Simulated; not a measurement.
# HfS2: eigenvalues along the path

```
Hf S
1.0
     3.63966    0.00000    0.00000
    -1.81983    3.15204    0.00000
     0.00000    0.00000    6.05556
Hf S
1 2
Direct
  0.00000 0.00000 0.00000
  0.66667 0.33333 0.76395
  0.33333 0.66667 0.23605
```

Atoms are numbered in the order listed.

The cell is the one relaxed in the Materials Project (mp-985829), not relaxed further here; entries there can be hypothetical.

Spin–orbit coupling is left out, though it moves levels of the heavy atoms by tenths of an eV or more.

All numbers below come from an electronic-structure code, DFT, r2SCAN, all-electron LAPW, scalar-relativistic.

Numerical set-up: a Γ-centred 8×8×4 k mesh, Fermi–Dirac smearing of 0.02 eV, basis error target 1 meV/atom, no spin polarisation.

Path points, in fractions of the reciprocal vectors: Γ (0.000, 0.000, 0.000), M (0.500, 0.000, 0.000), K (0.333, 0.333, 0.000), A (0.000, 0.000, 0.500), L (0.500, 0.000, 0.500), H (0.333, 0.333, 0.500). Levels in eV from the valence-band top; bands 18 to 37, counted from the lowest band of the run. The gap is 1.50 eV, indirect from the line Γ–M (0.5, 0, 0) to L (0.5, 0, 0.5).

```
# k(1/Å) point b18 b19 b20 b21 b22 b23 b24 b25 b26 b27 b28 b29 b30 b31 b32 b33 b34 b35 b36 b37
0.000 Γ -13.56 -12.43 -12.16 -12.15 -12.15 -12.14 -12.14 -12.13 -11.58 -4.64 -2.88 -2.88 -0.06 -0.05 -0.05 2.34 2.34 3.09 5.92 5.92
0.125 - -13.52 -12.43 -12.16 -12.15 -12.15 -12.14 -12.14 -12.13 -11.59 -4.58 -2.94 -2.86 -0.36 -0.17 -0.03 2.38 2.49 3.15 5.68 5.90
0.249 - -13.39 -12.42 -12.16 -12.15 -12.15 -12.14 -12.14 -12.13 -11.63 -4.42 -3.09 -2.79 -1.06 -0.45 0.00 2.35 2.84 3.34 5.48 5.87
0.374 - -13.19 -12.40 -12.16 -12.15 -12.15 -12.14 -12.13 -12.13 -11.67 -4.17 -3.24 -2.69 -1.88 -0.76 -0.10 2.22 3.25 3.62 5.53 5.91
0.498 - -12.95 -12.38 -12.16 -12.15 -12.15 -12.14 -12.14 -12.11 -11.73 -3.90 -3.32 -2.64 -2.60 -1.01 -0.38 2.04 3.62 3.93 5.84 6.05
0.623 - -12.72 -12.35 -12.16 -12.15 -12.15 -12.15 -12.14 -12.08 -11.76 -3.96 -3.20 -3.06 -2.55 -1.19 -0.79 1.88 3.94 4.24 6.26 6.29
0.748 - -12.54 -12.33 -12.16 -12.15 -12.15 -12.14 -12.14 -12.08 -11.73 -4.38 -3.14 -2.83 -2.54 -1.28 -1.25 1.75 4.19 4.46 6.48 6.55
0.872 - -12.43 -12.32 -12.16 -12.15 -12.15 -12.14 -12.14 -12.11 -11.65 -4.74 -3.02 -2.55 -2.54 -1.64 -1.30 1.68 4.37 4.51 6.60 6.75
0.997 M -12.39 -12.31 -12.15 -12.15 -12.15 -12.14 -12.14 -12.14 -11.61 -4.87 -2.95 -2.56 -2.43 -1.81 -1.31 1.65 4.44 4.49 6.81 6.82
1.069 - -12.39 -12.30 -12.15 -12.15 -12.15 -12.14 -12.14 -12.13 -11.61 -4.85 -3.00 -2.53 -2.42 -1.79 -1.40 1.73 4.42 4.46 6.67 6.81
1.141 - -12.38 -12.30 -12.15 -12.15 -12.15 -12.14 -12.14 -12.11 -11.63 -4.79 -3.11 -2.46 -2.40 -1.74 -1.64 1.95 4.37 4.40 6.44 6.80
1.212 - -12.38 -12.30 -12.15 -12.15 -12.15 -12.14 -12.14 -12.07 -11.64 -4.70 -3.23 -2.40 -2.39 -1.95 -1.69 2.22 4.29 4.30 6.24 6.78
1.284 - -12.37 -12.31 -12.15 -12.15 -12.15 -12.14 -12.14 -12.01 -11.67 -4.57 -3.34 -2.51 -2.33 -2.16 -1.64 2.51 4.17 4.25 6.07 6.73
1.356 - -12.36 -12.31 -12.15 -12.15 -12.15 -12.15 -12.14 -11.95 -11.70 -4.42 -3.43 -2.82 -2.27 -2.16 -1.63 2.74 4.08 4.22 5.95 6.62
1.428 - -12.35 -12.31 -12.15 -12.15 -12.15 -12.15 -12.14 -11.89 -11.73 -4.24 -3.50 -3.15 -2.20 -2.12 -1.64 2.90 4.03 4.20 5.90 6.46
1.500 - -12.34 -12.32 -12.15 -12.15 -12.15 -12.15 -12.14 -11.84 -11.76 -4.08 -3.54 -3.42 -2.13 -2.09 -1.68 2.97 4.06 4.17 5.94 6.27
1.572 K -12.33 -12.33 -12.15 -12.15 -12.15 -12.15 -12.14 -11.80 -11.80 -3.99 -3.55 -3.55 -2.09 -2.09 -1.70 2.98 4.12 4.12 6.08 6.08
1.716 - -12.36 -12.31 -12.15 -12.15 -12.15 -12.15 -12.14 -11.85 -11.78 -4.13 -3.50 -3.27 -2.22 -2.14 -1.57 2.97 3.94 4.22 5.81 6.57
1.860 - -12.42 -12.31 -12.15 -12.15 -12.15 -12.15 -12.14 -11.86 -11.86 -4.10 -3.42 -2.95 -2.49 -2.19 -1.27 2.88 3.70 4.37 5.62 7.12
2.004 - -12.56 -12.33 -12.16 -12.15 -12.15 -12.15 -12.14 -11.99 -11.83 -3.80 -3.38 -3.04 -2.53 -2.02 -0.89 2.73 3.43 4.58 5.36 7.18
2.148 - -12.80 -12.36 -12.16 -12.15 -12.15 -12.14 -12.14 -12.08 -11.77 -3.65 -3.36 -3.07 -2.41 -1.65 -0.49 2.64 3.16 4.41 5.33 6.56
2.291 - -13.08 -12.39 -12.16 -12.15 -12.15 -12.14 -12.14 -12.12 -11.70 -4.01 -3.28 -2.75 -2.05 -1.15 -0.17 2.63 2.89 3.94 5.51 5.87
2.435 - -13.33 -12.41 -12.16 -12.15 -12.14 -12.14 -12.14 -12.13 -11.64 -4.35 -3.13 -2.77 -1.25 -0.63 -0.01 2.63 2.63 3.48 5.54 5.72
2.579 - -13.50 -12.42 -12.16 -12.15 -12.15 -12.14 -12.14 -12.13 -11.60 -4.56 -2.96 -2.85 -0.44 -0.22 -0.02 2.42 2.49 3.17 5.64 5.88
2.723 Γ -13.56 -12.43 -12.16 -12.15 -12.15 -12.14 -12.14 -12.13 -11.58 -4.64 -2.88 -2.88 -0.06 -0.05 -0.05 2.34 2.34 3.09 5.92 5.92
2.788 - -13.56 -12.43 -12.16 -12.15 -12.15 -12.14 -12.14 -12.13 -11.59 -4.61 -2.88 -2.88 -0.12 -0.06 -0.06 2.34 2.34 3.11 5.93 5.93
2.853 - -13.54 -12.44 -12.16 -12.15 -12.15 -12.14 -12.14 -12.13 -11.61 -4.53 -2.88 -2.88 -0.28 -0.07 -0.07 2.34 2.34 3.16 5.97 5.97
2.918 - -13.52 -12.45 -12.16 -12.15 -12.15 -12.14 -12.14 -12.13 -11.64 -4.41 -2.87 -2.87 -0.52 -0.08 -0.08 2.33 2.33 3.23 6.02 6.02
2.982 - -13.49 -12.47 -12.16 -12.15 -12.15 -12.14 -12.14 -12.13 -11.68 -4.25 -2.87 -2.87 -0.81 -0.10 -0.10 2.32 2.32 3.29 6.08 6.08
3.047 - -13.46 -12.49 -12.16 -12.15 -12.15 -12.14 -12.14 -12.13 -11.72 -4.06 -2.86 -2.86 -1.10 -0.12 -0.12 2.32 2.32 3.34 6.14 6.14
3.112 - -13.43 -12.50 -12.16 -12.15 -12.15 -12.14 -12.14 -12.13 -11.75 -3.89 -2.86 -2.86 -1.36 -0.13 -0.13 2.31 2.31 3.37 6.19 6.19
3.177 - -13.41 -12.52 -12.16 -12.15 -12.15 -12.14 -12.14 -12.13 -11.77 -3.75 -2.86 -2.86 -1.55 -0.14 -0.14 2.31 2.31 3.39 6.23 6.23
3.242 A -13.40 -12.52 -12.16 -12.15 -12.15 -12.14 -12.14 -12.13 -11.77 -3.69 -2.85 -2.85 -1.63 -0.14 -0.14 2.31 2.31 3.39 6.24 6.24
3.366 - -13.36 -12.52 -12.16 -12.15 -12.15 -12.14 -12.14 -12.13 -11.78 -3.65 -3.02 -2.83 -1.44 -0.43 -0.26 2.34 2.46 3.50 5.93 6.19
3.491 - -13.23 -12.50 -12.16 -12.15 -12.14 -12.14 -12.14 -12.13 -11.80 -3.53 -3.33 -2.77 -1.15 -1.03 -0.51 2.31 2.83 3.79 5.50 6.09
3.616 - -13.04 -12.48 -12.16 -12.15 -12.15 -12.14 -12.13 -12.13 -11.82 -3.62 -3.39 -2.68 -1.78 -0.83 -0.79 2.16 3.26 4.07 5.26 6.00
3.740 - -12.82 -12.45 -12.16 -12.15 -12.15 -12.14 -12.14 -12.10 -11.84 -3.84 -3.39 -2.62 -2.23 -1.00 -0.75 1.96 3.67 4.23 5.41 6.00
3.865 - -12.62 -12.41 -12.16 -12.15 -12.15 -12.15 -12.14 -12.07 -11.83 -4.11 -3.58 -2.60 -2.25 -1.12 -0.84 1.77 4.00 4.31 5.91 6.08
3.989 - -12.49 -12.38 -12.16 -12.15 -12.15 -12.14 -12.14 -12.08 -11.73 -4.52 -3.59 -2.62 -2.18 -1.15 -0.97 1.63 4.23 4.40 6.22 6.53
4.114 - -12.41 -12.36 -12.16 -12.15 -12.15 -12.14 -12.14 -12.12 -11.60 -4.85 -3.49 -2.65 -2.26 -1.14 -0.97 1.54 4.37 4.49 6.34 6.47
4.238 L -12.37 -12.36 -12.15 -12.15 -12.15 -12.14 -12.14 -12.14 -11.55 -4.97 -3.42 -2.67 -2.33 -1.13 -0.94 1.50 4.42 4.53 6.34 6.38
4.310 - -12.37 -12.36 -12.15 -12.15 -12.15 -12.14 -12.14 -12.13 -11.56 -4.94 -3.44 -2.65 -2.33 -1.21 -0.96 1.57 4.41 4.51 6.27 6.47
4.382 - -12.37 -12.35 -12.15 -12.15 -12.15 -12.14 -12.14 -12.11 -11.57 -4.88 -3.47 -2.61 -2.34 -1.43 -1.01 1.76 4.37 4.46 6.14 6.68
4.454 - -12.36 -12.34 -12.15 -12.15 -12.15 -12.14 -12.14 -12.08 -11.59 -4.77 -3.52 -2.55 -2.38 -1.68 -1.10 2.01 4.32 4.35 6.01 7.00
4.526 - -12.36 -12.33 -12.15 -12.15 -12.15 -12.14 -12.14 -12.03 -11.63 -4.62 -3.57 -2.53 -2.48 -1.86 -1.22 2.28 4.21 4.27 5.93 7.38
4.598 - -12.35 -12.33 -12.15 -12.15 -12.15 -12.15 -12.14 -11.97 -11.66 -4.43 -3.62 -2.81 -2.38 -1.91 -1.38 2.57 4.05 4.20 5.94 7.35
4.670 - -12.34 -12.33 -12.15 -12.15 -12.15 -12.15 -12.14 -11.91 -11.71 -4.22 -3.66 -3.14 -2.28 -1.89 -1.55 2.85 3.88 4.10 6.06 7.12
4.742 - -12.34 -12.33 -12.15 -12.15 -12.15 -12.15 -12.14 -11.85 -11.75 -3.98 -3.68 -3.45 -2.17 -1.86 -1.72 3.07 3.78 3.98 6.28 6.85
4.814 H -12.33 -12.33 -12.15 -12.15 -12.15 -12.15 -12.14 -11.80 -11.80 -3.76 -3.70 -3.70 -2.11 -1.82 -1.82 3.15 3.84 3.84 6.56 6.56
4.958 - -12.35 -12.33 -12.15 -12.15 -12.15 -12.15 -12.14 -11.87 -11.75 -4.10 -3.71 -3.22 -2.26 -1.82 -1.62 3.04 3.54 4.24 6.04 7.06
5.102 - -12.39 -12.34 -12.15 -12.15 -12.15 -12.15 -12.14 -11.91 -11.81 -4.16 -3.75 -2.79 -2.30 -1.93 -1.27 2.95 3.25 4.45 5.79 6.98
5.245 - -12.49 -12.38 -12.16 -12.15 -12.15 -12.15 -12.14 -11.94 -11.91 -3.94 -3.82 -2.57 -2.08 -2.07 -0.94 2.90 3.01 4.48 5.66 6.40
5.389 - -12.68 -12.43 -12.16 -12.15 -12.15 -12.14 -12.14 -12.06 -11.88 -3.82 -3.56 -2.65 -2.06 -1.69 -0.73 2.82 2.85 4.52 5.52 5.76
5.533 - -12.93 -12.47 -12.16 -12.15 -12.15 -12.14 -12.14 -12.11 -11.84 -3.69 -3.36 -2.73 -1.83 -1.21 -0.74 2.72 2.76 4.33 5.37 5.65
5.677 - -13.17 -12.50 -12.16 -12.15 -12.14 -12.14 -12.14 -12.13 -11.80 -3.49 -3.42 -2.76 -1.22 -1.01 -0.69 2.56 2.66 3.93 5.44 5.95
5.821 - -13.34 -12.52 -12.16 -12.15 -12.15 -12.14 -12.14 -12.13 -11.78 -3.64 -3.06 -2.82 -1.39 -0.50 -0.30 2.38 2.47 3.54 5.87 6.17
5.965 A -13.40 -12.52 -12.16 -12.15 -12.15 -12.14 -12.14 -12.13 -11.77 -3.69 -2.85 -2.85 -1.63 -0.14 -0.14 2.31 2.31 3.39 6.24 6.24
```

The run behind this (3 atoms in its input) took 45 s of wall time on one thread (processor not recorded). The program was a development build.
